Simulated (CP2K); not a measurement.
The system is GaAs.

```
As Ga
1.0
     3.99359    0.00000    0.00000
    -1.99680    3.45855    0.00000
     0.00000    0.00000    6.58611
As Ga
2 2
Cartesian
  1.9968 1.1529 5.7564
  0.0000 2.3057 2.4633
  1.9968 1.1529 3.2929
  0.0000 2.3057 6.5860
```

Measurements of this composition are mostly on another form, of space group No. 216.

Base run:

| Quantity | Value |
| --- | --- |
| Program | CP2K 2026.2 |
| Functional | LDA |
| Potentials or basis | POTENTIAL_UZH As GTH-PBE-q5, Ga GTH-PBE-q13; TZVP-MOLOPT-PBE-GTH basis |
| Density cutoff | 9184 eV |
| k mesh | 8 × 8 × 4 |
| Occupations | fermi-dirac, width 0.05 eV |
| Spin | no spin polarisation |

Its results: band gap on the k mesh 0.20 eV, direct; pressure 0.2 GPa; largest force 0.013 eV/Å.

Problem. After a change of settings the same cell gave: band gap on the k mesh 0.58 eV, direct; pressure 0.2 GPa; largest force 0.012 eV/Å. Which change was it?
A. functional from LDA to PBEsol
B. functional from LDA to r2SCAN
C. functional from LDA to AM05

Solution. B.

r2SCAN gives the wider gap, since meta-GGAs in the generalised Kohn-Sham scheme recover part of the derivative discontinuity.

Caveats: the potentials were made for another functional, which shifts forces and pressure; the basis of atomic orbitals isn't converged, which shifts pressures, moduli and gaps.

Runs at the PBE level aren't shown here.

Time and hardware: 6 timed runs behind this (inputs of 4 atoms) took 46 s to 2.2 min of wall time each (median 55 s), on one thread of Arm Neoverse V2. Of these: LDA single point, 46 s; PBEsol single point, 47 s; AM05 single point, 52 s; r2SCAN single point, 2.2 min. Launch command: `OMP_NUM_THREADS=1 cp2k.psmp -i gaas_scf.inp -o gaas_scf.out`. Each time covers all that its run computed. The hosts were shared with other jobs.
